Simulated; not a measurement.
The system is TePd.

```xyz
4
Lattice="4.1521 0.0000 0.0000 -2.0760 3.5958 0.0000 0.0000 0.0000 5.6719" Properties=species:S:1:pos:R:3 pbc="T T T"
Te    2.0761    1.1986    4.2539
Te    0.0000    2.3972    1.4180
Pd    0.0000    0.0000    2.8359
Pd    0.0000    0.0000    0.0000
```

- Program: an electronic-structure code
- Task: single point
- Functional: PBE
- Potentials or basis: built-in PAW
- Cutoff: 420 eV (not typed: the program's choice for these potentials)
- k mesh: 7 × 7 × 5
- Occupations: fermi-dirac, width 0.05 eV
- Spin: no spin polarisation

On this cell: pressure 4.7 GPa; largest force under 0.003 eV/Å; band gap on the k mesh none (metal or under the smearing width).

The same run follows on a disturbed copy (atoms moved at random, drawn with an rms of 0.05 Å):

```
Te Pd
1.0
     4.15210    0.00000    0.00000
    -2.07605    3.59582    0.00000
     0.00000    0.00000    5.67190
Te Pd
2 2
Direct
  0.66944 0.33727 0.74893
  0.33547 0.66746 0.24351
  0.01528 0.01172 0.50876
  0.98641 0.00465 0.00052
```

Question: What changes?

Answer: The energy (extrapolated to zero smearing) moves by +6.9 meV/atom; pressure 4.9 GPa; largest force 0.467 eV/Å; band gap on the k mesh none (metal or under the smearing width).

Forces on the atoms (eV/Å):
```
Te  -0.041  0.084  0.036
Te  -0.134  0.084  0.261
Pd  -0.064 -0.114 -0.449
Pd   0.238 -0.054  0.152
```

Stress tensor (GPa, compression positive):
```
 5.13  0.20  0.01
 0.20  4.99 -0.01
 0.01 -0.01  4.57
```

Of two timed runs behind this (PBE single point; inputs of 4 atoms), the shorter took 6.4 s of wall time and the longer 52 s, on one thread of Intel Xeon at 2.3 GHz. Launch command: `dft run input.yaml --threads 1 --pin off --max-ram 3584MiB --backend cpu --events-out ev --progress --plain --runs-dir out`. The hosts were shared, so the times are rough. The program was a development build.
